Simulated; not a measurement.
The system is Ga2O3.

```
CELL_PARAMETERS angstrom
2.58793 1.46547 4.36517
-2.35919 1.54186 4.21337
0.18053 -3.38036 4.40910
ATOMIC_POSITIONS crystal
Ga 0.32497 0.37031 0.35198
Ga 0.14725 0.14440 0.13974
Ga 0.64084 0.65814 0.63337
Ga 0.84656 0.85934 0.85638
O 0.55723 0.95958 0.24782
O 0.24925 0.55421 0.94763
O 0.95847 0.24755 0.54997
O 0.44957 0.04090 0.75391
O 0.74629 0.43623 0.08054
O 0.07956 0.72935 0.43867
```

The cell isn't the ideal one: all atoms moved at random, sigma 0.05 Å a component, cell strained at random, sigma 0.1.

Base run:

| Item | Value |
| --- | --- |
| Program | unnamed code |
| Functional | r2SCAN |
| Potentials or basis | built-in PAW |
| Cutoff | 500 eV (not typed: the program's choice for these potentials) |
| k mesh | 7 × 7 × 6 |
| Occupations | fermi-dirac, width 0.05 eV |
| Spin | no spin polarisation |

Its results: band gap on the k mesh 2.04 eV, indirect (least direct gap 2.09 eV); pressure -9.3 GPa; largest force 4.845 eV/Å.

The run is repeated on the same cell with these changes: functional from r2SCAN to PBEsol; cutoff from 500 eV (not typed: the program's choice for these potentials) to 420 eV (not typed: the program's choice for these potentials). What comes out?

Band gap on the k mesh 1.38 eV, indirect (least direct gap 1.44 eV); pressure -7.4 GPa; largest force 4.795 eV/Å.

r2SCAN gives the wider gap, since meta-GGAs in the generalised Kohn-Sham scheme recover part of the derivative discontinuity.

Caveats: the PAW data sets come from PBE, with cores solved anew for the run's functional, which leaves a small shift of forces and pressure; forces of over 1 eV/Å show positions far from the minimum, so gaps and moduli don't describe the material at rest.

Wall-clock times with 10 atoms in the input: PBEsol band structure, 52 s; r2SCAN band structure, 80 s. They ran on 4 threads of Arm Neoverse V1. Launch command: `dft run input.yaml --threads 4 --pin off --max-ram 11264MiB --backend cpu --events-out ev --progress --plain --runs-dir out`. Each time covers all that its run computed. The hosts were shared with other jobs. The program was a development build.
